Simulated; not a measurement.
# MgCu2 under pressure

The calculation used DFT r2SCAN, scalar-relativistic, plane waves, PAW. (500 eV cutoff, 10×10×10 k-mesh, Gaussian smearing of 0.10 eV, no spin polarisation)

Reference structure (relaxed):

```
Mg Cu
1.0
     0.00000    3.47912    3.47912
     3.47912    0.00000    3.47912
     3.47912    3.47912    0.00000
Mg Cu
2 4
Direct
  0.00000 0.00000 0.00000
  0.25000 0.25000 0.25000
  0.62500 0.62500 0.62500
  0.12500 0.62500 0.62500
  0.62500 0.62500 0.12500
  0.62500 0.12500 0.62500
```

Cell and atoms are relaxed at each pressure within the symmetry of the start, at zero temperature, so transitions that lower the symmetry aren't seen. The k-mesh given is that at zero pressure and may differ at others. a, b and c are the lengths of the cell vectors above.

```tsv
P (GPa)	V (Å³/atom)	V/V0	a (Å)	b (Å)	c (Å)
-1	14.18	1.010	4.937	4.937	4.937
0	14.04	1.000	4.920	4.920	4.920
1	13.90	0.991	4.905	4.905	4.905
4	13.55	0.965	4.862	4.862	4.862
12	12.79	0.911	4.770	4.770	4.770
25	11.91	0.848	4.657	4.657	4.657
50	10.79	0.768	4.507	4.507	4.507
90	9.69	0.690	4.348	4.348	4.348
```

(1) What bulk modulus and pressure derivative fit these points?

Results:

(1) A third-order Birch–Murnaghan fit gives B0 = 105 GPa and B0' = 4.5.

Time and hardware: 8 of the runs behind this (inputs of 6 atoms) needed 64 s to 2.2 min of wall time each (median 1.8 min), on one thread of Arm Neoverse V1 or Arm Neoverse V2. Among them: r2SCAN cell relaxation, 2.1 min. The hosts were shared with other jobs. The program was a development build.
